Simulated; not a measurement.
## NaCl, one cell by several methods

```
Na Cl
1.0
     0.00000    2.83175    2.83175
     2.83175    0.00000    2.83175
     2.83175    2.83175    0.00000
Na Cl
1 1
Direct
  0.00000 0.00000 0.00000
  0.50000 0.50000 0.50000
```

Atoms are numbered in the order listed.

The structure is an experimental refinement, used without relaxation. It was measured hot, at 423 K.

All numbers are computed: DFT, PBE, PAW with the program's default frozen-core files, scalar-relativistic; DFT, PBE, all-electron PAW with datasets made for the crystal, scalar-relativistic; DFT, PBE, all-electron LAPW, scalar-relativistic.

For PAW: a Γ-centred 7×7×7 k mesh, Fermi–Dirac smearing of 0.03 eV, cutoff 420 eV, no spin polarisation. The crystal-made all-electron datasets (AE datasets) take a cutoff of 180 eV at this cell. LAPW targets a basis error of 0.25 meV/atom. The runs share mesh, smearing and spin set-up. Plane-wave (PAW) pressures include the program's estimate of the Pulay term.

Stress and pressure are positive in compression.

Levels count from the top of the valence band.

| quantity | PAW | AE datasets | LAPW |
| --- | --- | --- | --- |
| pressure (GPa) | 0.42 | 0.43 | 0.43 |
| band gap (eV) | 5.060 | 5.060 | 5.060 |
| highest filled level at Γ (eV) | 0.000 | 0.000 | 0.000 |
| lowest empty level at Γ (eV) | 5.060 | 5.060 | 5.060 |
| highest filled level at X (eV) | -0.584 | -0.583 | -0.583 |
| lowest empty level at X (eV) | 7.478 | 7.479 | 7.480 |
| highest filled level at W (eV) | -0.735 | -0.735 | -0.735 |
| lowest empty level at W (eV) | 8.746 | 8.748 | 8.748 |

Timing: 3 timed runs behind this (inputs of 2 atoms) took 6.5 to 9.9 s of wall time each, on one thread (processor not recorded). Launch command: `dft run input.yaml --threads 1 --pin off --max-ram 2048MiB --backend cpu --events-out ev --progress --plain --runs-dir out`. The program was a development build.
